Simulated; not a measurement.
The system is YSn3.

```
Sn Y
1.0
     4.70033    0.00000    0.00000
     0.00000    4.70033    0.00000
     0.00000    0.00000    4.70033
Sn Y
3 1
Direct
  0.00000 0.50000 0.50000
  0.50000 0.00000 0.50000
  0.50000 0.50000 0.00000
  0.00000 0.00000 0.00000
```

The cell is a database's computed one.

Base run:

| Item | Value |
| --- | --- |
| Program | unnamed code |
| Functional | LDA |
| Potentials or basis | all-electron LAPW, scalar-relativistic |
| Cutoff | 152 eV |
| Density cutoff | 608 eV |
| Basis error allowed | 0.002 eV/atom |
| k mesh | 6 × 6 × 6 |
| Occupations | fermi-dirac, width 0.05 eV |
| Spin | no spin polarisation |

Its results: pressure -3.7 GPa.

After a change of settings the same cell gave: pressure 0.0 GPa. Which change was it?
A. functional from LDA to r2SCAN
B. functional from LDA to PBEsol
C. functional from LDA to PBEsol; basis error allowed from 0.002 eV/atom to 0.001 eV/atom

A.

Not every run made on this cell is shown here.

Time and hardware: 4 timed runs behind this (inputs of 4 atoms) needed 8.5 to 33 s of wall time each, on 2 threads of Arm Neoverse V2 or Intel Xeon at 2.5 GHz (Skylake/Cascade Lake). The hosts were shared, so the times are rough. The program was a development build.
